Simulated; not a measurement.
# ZrGe2 (Cmcm): reference runs

Aim: a first look at ZrGe2 with PBE, on the cell as given and on a disturbed one.

Program: an electronic-structure code. These are calculated values, not measurements. Logs are shortened: lines on timing, memory, paths and dates and some standing lists are left out, and cuts for length are marked.

## (1) The crystal as given

The structure is orthorhombic, space group Cmcm (No. 63). Conventional cell: a = 3.789 Å, b = 14.975 Å, c = 3.761 Å, α = 90.00°, β = 90.00°, γ = 90.00°. Zr (site symmetry m2m) is surrounded by 10 Ge at 2.76 to 3.11 Å. Ge (site symmetry m2m) has 2 Ge at 2.58 Å and 4 Zr at 2.76 Å as nearest neighbours. Ge (site symmetry m2m) has 4 Ge at 2.67 Å and 4 Zr at 2.86 to 2.87 Å as nearest neighbours.

## (2) Single point, PBE

Contents of input.yaml:

```yaml
crystal:
  lattice:
    - [1.89465, -7.4875, 0.0]
    - [1.89465, 7.4875, 0.0]
    - [0.0, 0.0, 3.7606]
  atoms:
    - { symbol: Zr, position: [0.106, 0.894, 0.25] }
    - { symbol: Zr, position: [0.894, 0.106, 0.75] }
    - { symbol: Ge, position: [0.441, 0.559, 0.25] }
    - { symbol: Ge, position: [0.559, 0.441, 0.75] }
    - { symbol: Ge, position: [0.75, 0.25, 0.25] }
    - { symbol: Ge, position: [0.25, 0.75, 0.75] }
hamiltonian:
  xc: pbe
  pseudopotentials: { kind: paw }
kpoints:
  mp_grid: { grid: [7, 7, 7] }
scf:
  occupations: { method: fermi_dirac, width: 0.05 }
output:
  forces: true
  stress: true
  eigenvalues: true
  write_density: true
  write_potential: true
  elf: true
  volumetric_format: npy
```

Potentials or basis: built-in PAW.

On the command line:

```console
$ dft run input.yaml --threads 2 --pin off --max-ram 5120MiB --backend cpu --events-out ev --progress --plain --runs-dir out
```

What it wrote:

```text
Warning: RAYON_NUM_THREADS=2 ignored (pool sized by the plan → 2); use --threads N
basis.fft_grid_basis auto: the FFT boxes are laid along the combinations [[1, 1, 0], [0, 1, 0], [0, 0, 1]] of the cell's own vectors, 3.789, 7.723 and 3.761 Å long. The dense box has 27×54×27 points. Along the cell's own vectors, as sized, it would have 54×54×27, 2.00 times as many. Of the 8 symmetry operations that the crystal satisfies within crystal.symmetry.tolerance (time reversal apart; of a slab, those that keep its plane) the dense box along the cell's own vectors carries 8, and the one as laid loses 4 of those. basis.fft_grid_basis: typed keeps the cell's own vectors: state it where this run's energies or levels are differenced outside the engine with another run's, or held beside a run that keeps those vectors. Those combinations have planes normal to reciprocal vector 3, as the cell's own vectors have. Each planar average written beside output.write_density, output.write_potential has a row for each plane of the box: 27. The volumetric files lie along those combinations, not along the cell's own vectors: a cube or XSF file states them, and fields.json those of NumPy files.
Engine: dft, x86_64-unknown-linux-gnu
Pseudopotentials: kind: paw
Pseudopotential: Zr, paw, valence charge 12, recommended cutoff 420 eV (normal), Zr.paw
Pseudopotential: Ge, paw, valence charge 14, recommended cutoff 420 eV (normal), Ge.paw
Functional definition: PBE
  parameter kappa = 0.804
  parameter beta = 0.06672455060314922
  exchange = pbe_x(kappa = kappa, mu = beta*pi^2/3)
  correlation = pbe_c(beta = beta)
Crystal: 6 atoms, lattice volume = 106.697 Å³
Basis set: ecut = 420 eV, 2063 PW (Γ), FFT grids on a1+a2, a2, a3, exchange–correlation on 54×108×54 points (8 copies of the dense FFT grid, shifted against one another)
Bands: 48, of which v1, the nominal top of the filled ones, is band 40 counted from 1 (39 counted from 0)
Symmetry: 8 space group operations
Space group: Cmcm (ITA 63), of the structure as read, at distance tolerance 4.7e-5 Å
k-points: 64 of 343
Non-local potential: Zr, projectors of the file, l = 0: 3, l = 1: 2, l = 2: 2, l = 3: 2
Non-local potential: Ge, projectors of the file, l = 0: 2, l = 1: 2, l = 2: 3, l = 3: 1
PAW form: soft (Blöchl's): semilocal exchange-correlation on the pseudo side does not see the compensation charge
PAW one-centre angular grid: Zr, 590 points (default); XC on 64 Gauss nodes
PAW one-centre angular grid: Ge, 590 points (default); XC on 64 Gauss nodes
Initial density: superposition of atomic densities (neutral atoms: chi_scale 0, normalization atom), corrected by the library's trained network
Initial wavefunctions: pseudopotential atomic-orbital guess
Functional: x = pbe(κ = 0.804, μ = 0.2195149727645171), c = pbe(β = 0.06672455060314922)
SCF iter   1: F=—  HF=-25551.200038 eV  |F-HF|=—  |Δ(HF+E_count)|=         —  Δρ=2.99e-3  dr2=1.46e-2  ethr=1.77e-3  ⟨swp⟩=6.2  Hψ=12070  notcnv=0
preconditioner: auto → Kerker (q_TF=auto, 2.600 Å⁻¹)  [metal: Δε(μ)=0.026 eV  Ē_g=20.982 eV  σ=0.050 eV  W_gap=0.13  n_scr=32 (ndim 8)  ℏωp=31.3 eV  f_vac=0.000  D(μ)=1.59/eV (n_scr^D=2)]
SCF iter   2: F=—  HF=-25551.200064 eV  |F-HF|=—  |Δ(HF+E_count)|=   2.60e-5  Δρ=1.65e-3  dr2=4.19e-3  ethr=1.82e-5  ⟨swp⟩=1.2  Hψ=3676  notcnv=0  defer=14
SCF iter   3: F=—  HF=-25551.200497 eV  |F-HF|=—  |Δ(HF+E_count)|=   4.33e-4  Δρ=4.05e-4  dr2=3.58e-4  ethr=5.24e-6  ⟨swp⟩=2.0  Hψ=3602  notcnv=0  defer=14
SCF iter   4: F=—  HF=-25551.200447 eV  |F-HF|=—  |Δ(HF+E_count)|=   5.01e-5  Δρ=1.61e-4  dr2=7.79e-5  ethr=4.48e-7  ⟨swp⟩=2.0  Hψ=5037  notcnv=0  defer=14
SCF iter   5: F=—  HF=-25551.200438 eV  |F-HF|=—  |Δ(HF+E_count)|=   8.85e-6  Δρ=7.31e-5  dr2=1.12e-5  ethr=9.74e-8  ⟨swp⟩=2.0  Hψ=4850  notcnv=0  defer=14
SCF iter   6: F=—  HF=-25551.200439 eV  |F-HF|=—  |Δ(HF+E_count)|=   3.07e-7  Δρ=1.77e-5  dr2=3.72e-7  ethr=1.40e-8  ⟨swp⟩=2.0  Hψ=3589  notcnv=0  defer=15
SCF iter   7: F=-25551.200439 eV  HF=-25551.200439 eV  |F-HF|=3.04e-9  |Δ(HF+E_count)|=   2.11e-8  Δρ=3.91e-6  dr2=2.04e-8  ethr=1.25e-10  ⟨swp⟩=11.3  Hψ=18929  notcnv=0
SCF 1 converged in 7 iterations: F = -25551.200439 eV  dr2 = 2.04e-8
SCF converged after 7 iterations
Free energy (F): -25551.200439 eV
Harris-Foulkes:  -25551.200439 eV  (|F-HF|=3.04e-9)
Internal energy: -25551.187178 eV  (E = F + TS)
E sigma→0 (E₀):  -25551.193808 eV
Entropy (-TS):   -0.013261 eV (-2.210 meV/atom)
Fermi energy:    14.464125 eV
--- Per-component energies (eV) ---
  E_band       = -468.078006
  E_kinetic    = 1120.770787
  E_local      = -9538.769747  (includes V_loc(G=0)·N_el)
  E_nonlocal   = 1832.460958
  E_hartree    = 4087.839369
  E_xc         = -631.882441
  E_vxc        = -648.947247  (∫ρ·V_xc dr)
  E_paw        = -13985.908891  (= ΣΔE_a)
  E_vpaw       = -1409.269932  (= ΣTr[D̂ρ^β])
  E_aug_tail   = 0.001304  (compensation charges beyond the density's cutoff)
  E_ewald      = -8435.698517
  E_smearing   = -0.013261  (= −TS)
  E_closure    = -0.000000  (closes the sum)
  Σ components = -25551.200439   (vs F -25551.200439, Δ=0.00e0)
--- Forces (eV/Å), atoms counted from 1 ---
  atom   1  Zr     0.00000000     0.21957302     0.00000000
  atom   2  Zr     0.00000000    -0.21957302    -0.00000000
  atom   3  Ge     0.00000000     0.05451358    -0.00000000
  atom   4  Ge     0.00000000    -0.05451358     0.00000000
  atom   5  Ge     0.00000000     0.01181566     0.00000000
  atom   6  Ge     0.00000000    -0.01181566    -0.00000000
  max |Σ_I F_I| component: 1.73e-18 eV/Å
--- Stress (GPa, compression-positive) ---
        4.442857       0.000000       0.000000
        0.000000       4.612869       0.000000
        0.000000       0.000000       4.860110
  P = ⅓ Tr σ = 4.6386 GPa (46.386 kbar)
--- Band table (eV; the first three rows and the last of 64) ---
  k-point 0: bands = ["-34.6026", "-34.5937", "-12.7853", "-12.6990", "-12.6854", "-12.6676", "-12.6511", "-12.6288", "-10.3885", "-10.3502", "-10.3281", "-10.2525", "-10.2481", "-10.2464", "-10.2370", "-10.1950", "-10.1917", "-10.1762", "-10.1482", "-10.1455", "-10.1434", "-10.1291", "-10.1265", "-10.0756", "-10.0514", "-10.0513", "-10.0092", "-9.9864", "1.7724", "3.4835", "5.9048", "10.1583", "11.5696", "11.6116", "11.6169", "11.7076", "12.2632", "12.4077", "12.4171", "14.2271", "15.7199", "15.8296", "15.9938", "16.3143", "16.5712", "16.6127", "17.1393", "17.3244"]
  k-point 1: bands = ["-34.6009", "-34.5928", "-12.7796", "-12.7004", "-12.6883", "-12.6867", "-12.6615", "-12.6546", "-10.3816", "-10.3335", "-10.3202", "-10.2552", "-10.2530", "-10.2373", "-10.2276", "-10.2016", "-10.1946", "-10.1680", "-10.1466", "-10.1441", "-10.1370", "-10.1243", "-10.1227", "-10.0829", "-10.0552", "-10.0551", "-10.0148", "-10.0059", "2.0067", "3.6611", "6.1002", "8.9836", "10.2384", "11.6983", "11.7809", "12.2519", "12.3354", "12.3526", "13.0427", "14.6618", "15.0053", "15.2216", "15.4539", "16.4006", "16.5305", "17.3069", "17.3727", "17.7199"]
  k-point 2: bands = ["-34.5966", "-34.5910", "-12.7755", "-12.7459", "-12.7031", "-12.7005", "-12.6950", "-12.6703", "-10.3611", "-10.2998", "-10.2861", "-10.2681", "-10.2555", "-10.2211", "-10.2191", "-10.2119", "-10.1889", "-10.1546", "-10.1454", "-10.1415", "-10.1173", "-10.1120", "-10.1115", "-10.1026", "-10.0658", "-10.0656", "-10.0594", "-10.0309", "2.6911", "4.1921", "6.3390", "7.2904", "8.7901", "11.3587", "12.1400", "12.1576", "12.3977", "12.6615", "13.8166", "14.0132", "14.5019", "15.1819", "16.0629", "16.1090", "16.4968", "17.2071", "17.3391", "17.9111"]
  k-point 63: bands = ["-34.5923", "-34.5905", "-12.7994", "-12.7973", "-12.7035", "-12.7020", "-12.6980", "-12.6842", "-10.3298", "-10.2949", "-10.2743", "-10.2467", "-10.2459", "-10.2320", "-10.2144", "-10.1762", "-10.1674", "-10.1522", "-10.1414", "-10.1411", "-10.1375", "-10.1344", "-10.0966", "-10.0957", "-10.0861", "-10.0805", "-10.0802", "-10.0559", "4.0594", "4.5517", "5.4294", "5.7962", "9.9457", "10.9874", "11.3132", "12.0675", "12.1700", "12.4509", "13.3210", "13.8749", "14.4056", "14.9588", "16.4091", "16.6710", "16.9364", "17.3353", "17.7105", "18.0513"]
```

Run time: 14 s. Hardware: 2 threads of Intel Xeon at 2.80GHz (Skylake/Cascade Lake), shared host; peak memory 0.62 GiB.

Results:

- Free energy: -25551.2004 eV
- Pressure: 4.6 GPa
- Largest force: 0.220 eV/Å
- Band gap on the k mesh: none (metal or under the smearing width)

Forces on the atoms (eV/Å):
```
Zr   0.000  0.220  0.000
Zr   0.000 -0.220  0.000
Ge   0.000  0.055  0.000
Ge   0.000 -0.055  0.000
Ge   0.000  0.012  0.000
Ge   0.000 -0.012  0.000
```

Stress tensor (GPa, compression positive):
```
4.44 0.00 0.00
0.00 4.61 0.00
0.00 0.00 4.86
```

## (3) Single point, PBE (atoms moved at random, drawn with an rms of 0.05 Å)

Contents of input.yaml:

```yaml
crystal:
  lattice:
    - [1.89465, -7.4875, 0.0]
    - [1.89465, 7.4875, 0.0]
    - [0.0, 0.0, 3.7606]
  atoms:
    - { symbol: Zr, position: [0.093018, 0.883707, 0.247542] }
    - { symbol: Zr, position: [0.89896, 0.111016, 0.758319] }
    - { symbol: Ge, position: [0.436112, 0.552, 0.240286] }
    - { symbol: Ge, position: [0.556961, 0.431538, 0.741412] }
    - { symbol: Ge, position: [0.751718, 0.25101, 0.247865] }
    - { symbol: Ge, position: [0.251993, 0.754233, 0.73802] }
hamiltonian:
  xc: pbe
  pseudopotentials: { kind: paw }
kpoints:
  mp_grid: { grid: [7, 7, 7] }
scf:
  occupations: { method: fermi_dirac, width: 0.05 }
output:
  forces: true
  stress: true
  eigenvalues: true
  write_density: true
  write_potential: true
  elf: true
  volumetric_format: npy
```

Potentials or basis: built-in PAW.

On the command line:

```console
$ dft run input.yaml --threads 2 --pin off --max-ram 5120MiB --backend cpu --events-out ev --progress --plain --runs-dir out
```

What it wrote:

```text
Warning: RAYON_NUM_THREADS=2 ignored (pool sized by the plan → 2); use --threads N
basis.fft_grid_basis auto: the FFT boxes are laid along the combinations [[1, 1, 0], [0, 1, 0], [0, 0, 1]] of the cell's own vectors, 3.789, 7.723 and 3.761 Å long. The dense box has 27×54×27 points. Along the cell's own vectors, as sized, it would have 54×54×27, 2.00 times as many. basis.fft_grid_basis: typed keeps the cell's own vectors: state it where this run's energies or levels are differenced outside the engine with another run's, or held beside a run that keeps those vectors. Those combinations have planes normal to reciprocal vector 3, as the cell's own vectors have. Each planar average written beside output.write_density, output.write_potential has a row for each plane of the box: 27. The volumetric files lie along those combinations, not along the cell's own vectors: a cube or XSF file states them, and fields.json those of NumPy files.
[... 2 set-up lines as earlier in the session ...]
[... 63 lines left out ...]
       -0.323901       4.060189       0.011099
        0.101146       0.011099       5.279880
  P = ⅓ Tr σ = 4.7888 GPa (47.888 kbar)
--- Band table (eV; the first three rows and the last of 172) ---
  k-point 0: bands = ["-34.6018", "-34.5825", "-12.7815", "-12.6932", "-12.6785", "-12.6585", "-12.6513", "-12.6267", "-10.3654", "-10.3627", "-10.3175", "-10.2583", "-10.2482", "-10.2337", "-10.2305", "-10.1771", "-10.1654", "-10.1631", "-10.1483", "-10.1425", "-10.1414", "-10.1290", "-10.1211", "-10.0873", "-10.0648", "-10.0644", "-10.0233", "-9.9982", "1.7793", "3.5441", "5.8434", "10.1707", "11.5555", "11.5966", "11.6155", "11.7101", "12.2523", "12.4791", "12.5095", "14.2288", "15.6464", "15.8570", "15.9729", "16.3330", "16.4805", "16.6925", "17.2032", "17.2456"]
  k-point 1: bands = ["-34.6002", "-34.5814", "-12.7761", "-12.6952", "-12.6853", "-12.6812", "-12.6547", "-12.6525", "-10.3592", "-10.3461", "-10.3107", "-10.2513", "-10.2492", "-10.2372", "-10.2201", "-10.1819", "-10.1683", "-10.1558", "-10.1441", "-10.1368", "-10.1338", "-10.1334", "-10.1163", "-10.0944", "-10.0686", "-10.0680", "-10.0289", "-10.0175", "2.0131", "3.7226", "6.0401", "8.9900", "10.2930", "11.6840", "11.7777", "12.2479", "12.2929", "12.4263", "13.0762", "14.6138", "14.9897", "15.2532", "15.4509", "16.3355", "16.5520", "17.2778", "17.4075", "17.7590"]
  k-point 2: bands = ["-34.5967", "-34.5788", "-12.7742", "-12.7464", "-12.6993", "-12.6982", "-12.6877", "-12.6617", "-10.3412", "-10.2991", "-10.2949", "-10.2519", "-10.2480", "-10.2248", "-10.2044", "-10.1957", "-10.1678", "-10.1430", "-10.1342", "-10.1318", "-10.1251", "-10.1181", "-10.1138", "-10.1088", "-10.0794", "-10.0780", "-10.0699", "-10.0448", "2.6952", "4.2551", "6.2993", "7.2982", "8.8468", "11.3227", "12.0992", "12.1987", "12.3867", "12.6205", "13.7914", "14.0406", "14.5516", "15.1958", "16.0017", "16.1133", "16.5103", "17.1607", "17.4157", "17.9544"]
  k-point 171: bands = ["-34.5961", "-34.5774", "-12.7845", "-12.7643", "-12.7578", "-12.6925", "-12.6538", "-12.6476", "-10.3603", "-10.3038", "-10.2956", "-10.2487", "-10.2334", "-10.2185", "-10.2056", "-10.1813", "-10.1681", "-10.1427", "-10.1343", "-10.1274", "-10.1215", "-10.1206", "-10.1142", "-10.1076", "-10.0997", "-10.0931", "-10.0663", "-10.0275", "3.0151", "3.7422", "7.0156", "7.3310", "9.7812", "10.4860", "10.9426", "11.6493", "12.0583", "13.0832", "13.4438", "13.7708", "14.8338", "15.3218", "15.9401", "16.3939", "16.7606", "17.3932", "17.4871", "17.9828"]
```

rho_z.tsv:

```text
# z_ang	rho[e/angstrom^3]
# format = dft-planar-average/11
# lattice	1.894650000	-7.487500000	0.000000000
# lattice	1.894650000	7.487500000	0.000000000
# lattice	0.000000000	0.000000000	3.760600000
# sites	6
# site	40	1.850552021	5.920283888	0.930906445
# site	40	1.913551028	-5.899730700	2.851734431
# site	32	1.872126401	0.867711400	0.903619532
# site	32	1.872859630	-0.939104713	2.788153967
# site	32	1.899818605	-3.749051150	0.932121119
# site	32	1.906446091	3.760522000	2.775398012
0.000000	2.895473e-1
0.139281	3.112819e-1
0.278563	3.797783e-1
0.417844	5.136575e-1
0.557126	7.653985e-1
0.696407	1.171620e0
[... 19 lines left out ...]
3.482037	3.678811e-1
3.621319	3.083454e-1
```

v_z.tsv:

```text
# z_ang	v_es[eV]	v_tot[eV]
# format = dft-planar-average/11
# xc	pbe
# density_cutoff_ev	1680
# datasets	Zr=:simpson_from_first_knot:soft	Ge=:simpson_from_first_knot:soft
# lattice	1.894650000	-7.487500000	0.000000000
# lattice	1.894650000	7.487500000	0.000000000
# lattice	0.000000000	0.000000000	3.760600000
# sites	6
# site	40	1.850552021	5.920283888	0.930906445
# site	40	1.913551028	-5.899730700	2.851734431
# site	32	1.872126401	0.867711400	0.903619532
# site	32	1.872859630	-0.939104713	2.788153967
# site	32	1.899818605	-3.749051150	0.932121119
# site	32	1.906446091	3.760522000	2.775398012
0.000000	1.051105e1	7.576136e-2
0.139281	9.805989e0	-7.428069e-1
0.278563	8.307243e0	-2.536014e0
0.417844	6.507518e0	-4.768943e0
0.557126	4.764917e0	-6.938665e0
0.696407	3.356852e0	-8.653410e0
[... 19 lines left out ...]
3.482037	8.607922e0	-2.194954e0
3.621319	1.003817e1	-4.937946e-1
```

Run time: 45 s. Hardware: 2 threads of Intel Xeon at 2.80GHz (Skylake/Cascade Lake), shared host; peak memory 0.88 GiB.

Results:

```
Free energy            : -25551.1553 eV
Pressure               : 4.8 GPa
Largest force          : 0.777 eV/Å
Band gap on the k mesh : none (metal or under the smearing width)
```

Forces on the atoms (eV/Å):
```
Zr   0.322  0.034 -0.252
Zr  -0.383 -0.212 -0.642
Ge   0.278  0.002  0.532
Ge  -0.120  0.257  0.186
Ge  -0.037  0.052 -0.069
Ge  -0.060 -0.133  0.245
```

Levels at points of the mesh, in eV from the Fermi level:
```csv
k point,band 36,band 37,band 38,band 39,band 40,band 41,band 42,band 43,band 44,band 45
"(0.00, 0.00, 0.00)",-2.75,-2.21,-1.98,-1.95,-0.23,1.19,1.40,1.51,1.87,2.02
```
